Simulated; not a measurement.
The system is Fe.

```xyz
2
Lattice="2.4154 0.0000 0.0000 1.2013 2.3587 0.0000 0.0073 -0.0002 4.2731" Properties=species:S:1:pos:R:3 pbc="T T T"
Fe    0.6084    0.5412    1.0683
Fe    3.0155    1.8173    3.2048
```

This isn't the form of Fe at room conditions, which is bcc.

Program: an electronic-structure code. Alike in all runs: task density of states; potentials or basis all-electron LAPW, scalar-relativistic; spin collinear, ferromagnetic start; cell as given; k mesh 12 × 11 × 6; cutoff (eV) 328; smearing fermi-dirac 0.05 eV; basis error allowed 0.001 eV/atom.

**Question.** Order these runs on this cell by their pressure, lowest first.
A. level PBEsol+U; U Fe d U = 2 eV
B. level PBEsol
C. level PBEsol+U; U Fe d U = 4 eV

**Answer.** B (-11.9 GPa), A (-1.6 GPa), C (8.4 GPa).

Caveats: the magnetic state may not be the lowest (some runs); U is the effective U less J, on atomic orbitals that reach past the spheres (some runs); the U is typed as a test and isn't derived for this compound (some runs).

Timing: 3 timed runs behind this (inputs of 2 atoms) needed 49 s to 5.5 min of wall time each, on 2 threads of Intel Xeon 6975P-C (Granite Rapids). The hosts were shared with other jobs. The program was a development build.
